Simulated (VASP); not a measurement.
# Settings for AgI: band structure

AgI, F-43m (no. 216), 2 atoms in the cell. RPBE; PAW potentials I, Ag (PBE set). VASP 6.6.1.

Wanted: band energies at the path's corners within 0.02 eV; smallest gap over path and mesh within 0.01 eV.

What the run is for: bands; Route: fixed density (ICHARG 11).

Caution: the series after EDIFF ran at its loose choice, so their scatter is partly unfinished convergence.

Band energies at the path's corners: the two highest filled and two next bands alone, counted from the valence top.

POSCAR:
```
AgI
1.0
    0.0000000000      3.2365000000      3.2365000000
    3.2365000000      0.0000000000      3.2365000000
    3.2365000000      3.2365000000      0.0000000000
I Ag
1 1
Direct
    0.7500000000      0.7500000000      0.7500000000
    0.0000000000      0.0000000000      0.0000000000
```

The series start from Plane-wave cutoff (eV): 290; k-point mesh: 5 × 5 × 5; Electronic threshold (eV): 1e-6; Precision mode (PREC): Accurate; Bands in all (NBANDS): 21; Aspherical gradient terms in the spheres (LASPH): yes; Highest l that the mixer handles (LMAXMIX): 4. Each series keeps the choices made before it, and each single choice may use up half of a tolerance. Times cover all steps of a run.

## Plane-wave cutoff (eV)

| Plane-wave cutoff (eV) | Band energies at the path's corners, largest deviation (eV) | Smallest gap over path and mesh (eV) | Time (s) |
|---|---|---|---|
| 200 | 0.062 | 1.557 | 28 |
| 250 | 0.005 | 1.529 | 30 |
| 290 | 0.011 | 1.523 | 74 |
| 320 | 0.008 | 1.527 | 75 |
| 400 | 0.001 | 1.533 | 107 |
| 500 (reference) | 0.000 | 1.534 | 137 |

Chosen: 400, the loosest value from which every tighter one stays within half of the tolerance.

## k-point mesh

| k-point mesh | Band energies at the path's corners, largest deviation (eV) | Smallest gap over path and mesh (eV) | Time (s) |
|---|---|---|---|
| 2 × 2 × 2 | 0.065 | 1.500 | 88 |
| 3 × 3 × 3 | 0.016 | 1.526 | 86 |
| 4 × 4 × 4 | 0.004 | 1.532 | 84 |
| 5 × 5 × 5 | 0.001 | 1.533 | 107 |
| 6 × 6 × 6 | 0.000 | 1.533 | 106 |
| 8 × 8 × 8 (reference) | 0.000 | 1.534 | 114 |

Chosen: 4 × 4 × 4.

## Electronic threshold (eV)

| Electronic threshold (eV) | Band energies at the path's corners, largest deviation (eV) | Smallest gap over path and mesh (eV) | Time (s) |
|---|---|---|---|
| 0.001 | 0.011 | 1.520 | 40 |
| 0.0001 | 0.001 | 1.531 | 42 |
| 1e-5 | 0.001 | 1.531 | 42 |
| 1e-6 | 0.001 | 1.532 | 48 |
| 1e-7 (reference) | 0.000 | 1.532 | 53 |

Chosen: 0.0001.

## Precision mode (PREC)

| Precision mode (PREC) | Band energies at the path's corners, largest deviation (eV) | Smallest gap over path and mesh (eV) | Time (s) |
|---|---|---|---|
| SingleN | 0.001 | 1.532 | 20 |
| Normal | 0.000 | 1.531 | 20 |
| Accurate (reference) | 0.000 | 1.531 | 42 |

Chosen: SingleN.

## Bands in all (NBANDS)

| Bands in all (NBANDS) | Band energies at the path's corners, largest deviation (eV) | Smallest gap over path and mesh (eV) | Time (s) |
|---|---|---|---|
| 11 | 0.001 | 1.530 | 11 |
| 12 | 0.001 | 1.531 | 13 |
| 13 | 0.000 | 1.532 | 12 |
| 15 | 0.000 | 1.532 | 13 |
| 21 | 0.000 | 1.532 | 20 |
| 31 (reference) | 0.000 | 1.530 | 24 |

Chosen: 11.

## Aspherical gradient terms in the spheres (LASPH)

| Aspherical gradient terms in the spheres (LASPH) | Band energies at the path's corners, largest deviation (eV) | Smallest gap over path and mesh (eV) | Time (s) |
|---|---|---|---|
| yes | 0.000 | 1.530 | 11 |
| no | 0.002 | 1.530 | 9.5 |

Chosen: yes; no other choice that stays within half of the tolerance saves 30 % of the time.

## Highest l that the mixer handles (LMAXMIX)

| Highest l that the mixer handles (LMAXMIX) | Band energies at the path's corners, largest deviation (eV) | Smallest gap over path and mesh (eV) | Time (s) |
|---|---|---|---|
| 4 | 0.000 | 1.530 | 11 |
| 2 | 0.001 | 1.532 | 11 |
| 6 | 0.000 | 1.530 | 9.6 |

Chosen: 4.

## All choices together

| Input | Band energies at the path's corners, largest deviation (eV) | Smallest gap over path and mesh (eV) | Time (s) |
|---|---|---|---|
| the program's defaults (naive) | 0.009 | 1.528 | 19 |
| chosen settings | 0.005 | 1.530 | 11 |
| reference settings throughout | 0.000 | 1.535 | 519 |

The tolerance is met.

## The input

INCAR.step1:
```
GGA = RP ; ISMEAR = 0
SIGMA = 0.03 ; LWAVE = F
LCHARG = T ; NBANDS = 11
PREC = SingleN ; LASPH = T
LREAL = F ; ALGO = Normal
EDIFF = 1E-4 ; NELM = 120
GGA_COMPAT = F ; ENCUT = 400
EFERMI = MIDGAP ; LMAXMIX = 4
```

INCAR.step2, as INCAR.step1 but for:
```
- LCHARG = T
+ LCHARG = F
+ ICHARG = 11
```

KPOINTS.step1:
```
Automatic mesh
0
Gamma
  4 4 4
  0 0 0
```

KPOINTS.step2:
```
path GXWKGLUWLK,UX
5
line-mode
reciprocal
 0.0000000000  0.0000000000  0.0000000000  G
 0.5000000000  0.0000000000  0.5000000000  X

 0.5000000000  0.0000000000  0.5000000000  X
 0.5000000000  0.2500000000  0.7500000000  W

 0.5000000000  0.2500000000  0.7500000000  W
 0.3750000000  0.3750000000  0.7500000000  K

 0.3750000000  0.3750000000  0.7500000000  K
 0.0000000000  0.0000000000  0.0000000000  G

 0.0000000000  0.0000000000  0.0000000000  G
 0.5000000000  0.5000000000  0.5000000000  L

 0.5000000000  0.5000000000  0.5000000000  L
 0.6250000000  0.2500000000  0.6250000000  U

 0.6250000000  0.2500000000  0.6250000000  U
 0.5000000000  0.2500000000  0.7500000000  W

 0.5000000000  0.2500000000  0.7500000000  W
 0.5000000000  0.5000000000  0.5000000000  L

 0.5000000000  0.5000000000  0.5000000000  L
 0.3750000000  0.3750000000  0.7500000000  K

 0.6250000000  0.2500000000  0.6250000000  U
 0.5000000000  0.0000000000  0.5000000000  X
```

Commands (each step's output is kept before the next begins):
```
cat potpaw_PBE.64/I/POTCAR potpaw_PBE.64/Ag/POTCAR > POTCAR
cp INCAR.step1 INCAR
cp KPOINTS.step1 KPOINTS
mpirun -np 1 vasp_std > vasp.out
cp INCAR.step2 INCAR
cp KPOINTS.step2 KPOINTS
mpirun -np 1 vasp_std > vasp.out
```

The naive input happens to agree within the tolerance here, in 19 s.

Limits: RPBE gaps are mostly well below measured ones; spin-orbit coupling is off, though it shifts bands of the heavy elements by a tenth of an eV or more; 5 points a segment give these numbers, but are too few to draw the bands.

The chosen input took VASP 6.6.1 11 s on 1 core (Intel Xeon Platinum 8488C (Sapphire Rapids)), a shared host.

## An input that fails: too few bands

VASP's message: The number of bands is not sufficient to hold all electrons. I am sorry, but this calculation does not make sense. If you want to calculate only selected states, you need to set either EFERMI or EREF. EREF specifies around which energy states are supposed to be calculated. I found NBANDS = 8, NELECT = ….

Changes against the starting input:
```
- NBANDS = 21
- NELM = 120
+ NBANDS = 8
+ NELM = 87
```
